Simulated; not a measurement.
Runs of the program on BAs. The typed cell holds 2 atoms: a = 3.489 Å, b = 3.414 Å, c = 3.316 Å, α = 59.86°, β = 56.62°, γ = 54.93°.

```tsv
screening (1/Å)	gap on the mesh (eV)	pressure (GPa)	largest force (eV/Å)
0.2	none	7.5	2.44
0.15	none	7.4	2.45
0.6	none	9.0	2.36
0.3	none	7.8	(b)
0.4	none	8.2	2.40
0.1	none	7.3	(a)
```

Alike in all rows: task single point; level HSE06 form with a typed share of exact exchange; potentials or basis built-in PAW; no spin polarisation; cell all atoms moved at random, sigma 0.1 Å a component, cell strained at random, sigma 0.06; k mesh 5 × 5 × 5; cutoff (eV) 420; smearing fermi-dirac 0.05 eV; the mesh is coarse, so values aren't converged.

Question: Estimate the missing entries.

Answer: (a) 2.46; (b) 2.42.

Caveats: all runs use coarse meshes; the PAW data sets come from PBE, with cores solved anew for the run's functional, which leaves a small shift of forces and pressure; forces of over 1 eV/Å show positions far from the minimum, so gaps and moduli don't describe the material at rest; the thresholds are loose for stress.

A k mesh can miss the band edges, and the runs leave out spin-orbit coupling on As.

A gap of «none» marks a metal or a gap under the smearing width.

Timing: 6 timed runs behind this (inputs of 2 atoms) took 25 to 89 s of wall time each (median 26 s), on 2 threads of Intel Xeon Platinum 8259CL (Skylake/Cascade Lake). Launch command: `dft run input.yaml --threads 2 --pin off --max-ram 5632MiB --backend cpu --events-out ev --progress --plain --runs-dir out`. The hosts were shared, and the program was a development build.
